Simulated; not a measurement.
## Ni$_{3}$Sn at several levels of theory

One geometry, relaxed with PBE, and single points on it; plane waves with PAW potentials, scalar-relativistic unless the row names spin-orbit coupling. Collinear spin, which adds to the cost, in r2SCAN (no moment survived); no spin polarisation in PBE, PBEsol. Meshes are on the primitive cell of 4 atoms. Gaps are the least over mesh and band path; pressure is positive in compression. Smearing is Gaussian, 0.10 eV.

```
CELL_PARAMETERS angstrom
0.00000 2.96897 2.96897
2.96897 0.00000 2.96897
2.96897 2.96897 0.00000
ATOMIC_POSITIONS crystal
Ni 0.50000 0.50000 0.50000
Ni 0.25000 0.25000 0.25000
Ni 0.75000 0.75000 0.75000
Sn 0.00000 0.00000 0.00000
```

```tsv
level	cutoff (eV)	k mesh	gap (eV)	pressure (GPa)	rough cost with bands (core-min)
PBE	420	12×12×12	0	0.0	2.2
```

**Question.** What do r2SCAN, PBEsol give on the same cell?

**Answer.**
```csv
level,cutoff (eV),k mesh,gap (eV),pressure (GPa),rough cost with bands (core-min)
r2SCAN,500,12×12×12,0,-6.3,9
PBEsol,420,12×12×12,0,-7.8,2.3
```

Hardware for the timed runs behind this: one thread of AMD EPYC 7R43 (Zen 3). The hosts were shared, and the program was a development build.
